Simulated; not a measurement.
SiO2: what a change does to the field gradients

Base: an entry of the Crystallography Open Database (COD; perhaps a calculated or model structure) whose atoms were relaxed with PBE, the cell held.

```
Si O
1.0
     7.09000    0.00000    0.00000
     0.00000    7.22000    0.00000
     0.00000    0.00000    7.30000
Si O
8 16
Direct
  0.50014 0.49964 0.46047
  0.99986 0.50036 0.96047
  0.49986 0.99964 0.03953
  0.00014 0.00036 0.53953
  0.70823 0.75035 0.74955
  0.79177 0.24965 0.24955
  0.29177 0.25035 0.75045
  0.20823 0.74965 0.25045
  0.57682 0.67010 0.58529
  0.92318 0.32990 0.08529
  0.42318 0.17010 0.91471
  0.07682 0.82990 0.41471
  0.16572 0.08022 0.67152
  0.33428 0.91978 0.17152
  0.83428 0.58022 0.82848
  0.66572 0.41978 0.32848
  0.07563 0.66999 0.08679
  0.42437 0.33001 0.58679
  0.92437 0.16999 0.41321
  0.57563 0.83001 0.91321
  0.66630 0.07890 0.17097
  0.83370 0.92110 0.67097
  0.33370 0.57890 0.32903
  0.16630 0.42110 0.82903
```

Atoms are numbered from 1 in the order listed; like atoms form one site, named after its first atom.

The numbers come from a DFT calculation (PBE, plane waves and PAW (field gradients read without the response of the frozen cores, which leaves them typically 4 to 6 % off), scalar-relativistic, 420 eV cutoff, Γ-centred 3×3×3 k-points, Fermi–Dirac smearing 0.02 eV).

**Question.** Variant: xy engineering shear strain of -2 %, ions at fixed fractional positions. What happens to the gradients (10²¹ V/m²)?

**Answer.** 

```csv
site,atoms,V_zz base,η base,V_zz variant,η variant
Si1,"1, 2",0.49,0.17,0.59,0.37
Si3,"3, 4",0.49,0.17,0.59,0.25
Si5,"5, 6",0.35,0.88,0.53,0.61
Si7,"7, 8",0.35,0.88,0.52,0.61
O9,"9, 10, 17, 18",10.37,0.09,10.14,0.10
O11,"11, 12, 19, 20",10.37,0.09,10.60,0.09
O13,"13, 14",10.37,0.12,10.07,0.14
O15,"15, 16",10.37,0.12,10.67,0.10
O21,"21, 22",10.36,0.12,10.06,0.14
O23,"23, 24",10.36,0.12,10.66,0.10
```

The largest change of V_zz is on O23, from 10.36 to 10.66. In per cent, |V_zz| changes by -3 to +3 on O (all sites that start above 0.5). Where |V_zz| stays above 0.1, η moves most on Si7, from 0.88 to 0.61. The number of symmetry-distinct sites goes from 6 to 12.

For the variant: The atoms aren't relaxed in the changed cell (largest force 0.7 eV/Å).

Of two timed runs behind this (inputs of 24 atoms), the shorter took 41 s of wall time and the longer 4 min, on one thread of Intel Xeon Platinum 8259CL (Skylake/Cascade Lake). Launch command: `dft run input.yaml --threads 1 --pin off --max-ram 3072MiB --backend cpu --events-out ev --progress --plain --runs-dir out`. The hosts were shared with other jobs. The program was a development build.
